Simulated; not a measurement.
**LiNbO3 (R3c), work and stress of cleavage**

Computed with an electronic-structure code, DFT PBE, scalar-relativistic, plane waves, PAW. The runs took a 420 eV cutoff, a Γ-centred 5×5×3 mesh and Gaussian smearing (0.05 eV). No spin polarisation. Energies are free energies at this smearing, counted from the undisturbed cell; pressure is positive in compression.

Reference structure (relaxed at this level):

```yaml
crystal:
  lattice:
    - [-5.18969, 0.00000, 0.00000]
    - [-2.59484, -4.49440, 0.00000]
    - [-2.59484, -1.49813, 9.34436]
  atoms:
    - { symbol: Li, position: [0.35919, 0.35919, 0.62474] }
    - { symbol: Li, position: [0.85919, 0.85919, 0.12474] }
    - { symbol: Li, position: [0.10919, 0.10919, 0.37474] }
    - { symbol: Li, position: [0.60919, 0.60919, 0.87474] }
    - { symbol: Nb, position: [0.49979, 0.49979, 0.20293] }
    - { symbol: Nb, position: [0.99979, 0.99979, 0.70293] }
    - { symbol: Nb, position: [0.24979, 0.24979, 0.95293] }
    - { symbol: Nb, position: [0.74979, 0.74979, 0.45293] }
    - { symbol: O, position: [0.26316, 0.62626, 0.79711] }
    - { symbol: O, position: [0.76316, 0.12626, 0.29711] }
    - { symbol: O, position: [0.01578, 0.26316, 0.79711] }
    - { symbol: O, position: [0.51578, 0.76316, 0.29711] }
    - { symbol: O, position: [0.62626, 0.01578, 0.79711] }
    - { symbol: O, position: [0.12626, 0.51578, 0.29711] }
    - { symbol: O, position: [0.51316, 0.26578, 0.04711] }
    - { symbol: O, position: [0.01316, 0.76578, 0.54711] }
    - { symbol: O, position: [0.26578, 0.87626, 0.04711] }
    - { symbol: O, position: [0.76578, 0.37626, 0.54711] }
    - { symbol: O, position: [0.87626, 0.51316, 0.04711] }
    - { symbol: O, position: [0.37626, 0.01316, 0.54711] }
```

The cut lies on the cell's a–b face, a (0 0 -1) plane (indices in the standard cell, whose axes needn't be the Cartesian ones shown) of area 23.32 Å², between layers 0.88 Å apart. Vector c is lengthened by d along the normal with the atoms' Cartesian places fixed: one unrelaxed cut a cell. The traction is positive where the two halves pull on each other.

| d (Å) | energy (J/m²) | traction (GPa) |
| --- | --- | --- |
| -0.30 | 0.93 | -60.7 |
| -0.15 | 0.23 | -31.1 |
| 0.00 | 0.00 | 0.0 |
| 0.25 | 0.60 | 45.5 |
| 0.50 | 2.13 | 73.6 |
| 0.75 | 4.11 | 82.0 |
| 1.00 | 6.09 | 73.5 |
| 1.50 | 9.02 | 44.5 |
| 2.00 | 10.70 | 24.8 |
| 3.00 | 12.20 | 8.3 |
| 4.50 | 12.84 | 2.1 |
| 6.00 | 13.04 | 0.9 |

Task: What are the work of separation and the cleavage stress, and do they fit the universal binding curve?

Result: The energy levels off near W ≈ 13.04 J/m² (the traction is down to 0.9 GPa), the energy of the two unrelaxed faces, 6.52 J/m² each on average. The largest sampled traction is 82.0 GPa at d = 0.75 Å, and a parabola through it and its two neighbours peaks at σ_max ≈ 82.0 GPa, d ≈ 0.75 Å. The curve E = W[1 − (1 + d/ℓ)exp(−d/ℓ)] peaks in traction at d = ℓ with σ_max = W/(eℓ); with 1 J/m² per Å = 10 GPa this W and σ_max give ℓ = 0.59 Å. A parabola through that curve at the same three d peaks at 0.57 Å, against 0.75 Å here, so the traction peaks further out than on that curve. The cut parts unlike faces (Nb and O); in an ionic crystal that makes them polar, and the energy then depends on the thickness of the slab. The opened faces are metallic here, and spin polarisation, left out, could lower W. Real crystals break at far lower stress, because cracks concentrate it, and on the plane of lowest W, which needn't be this one.

The cut is rigid; relaxing the faces lowers these energies and usually the stresses.

The gap closes along the scan, which can put kinks into the curve.

Cost: 12 runs of about 12 core-minutes in all, on Intel Xeon 6975P-C (Granite Rapids) (shared hosts).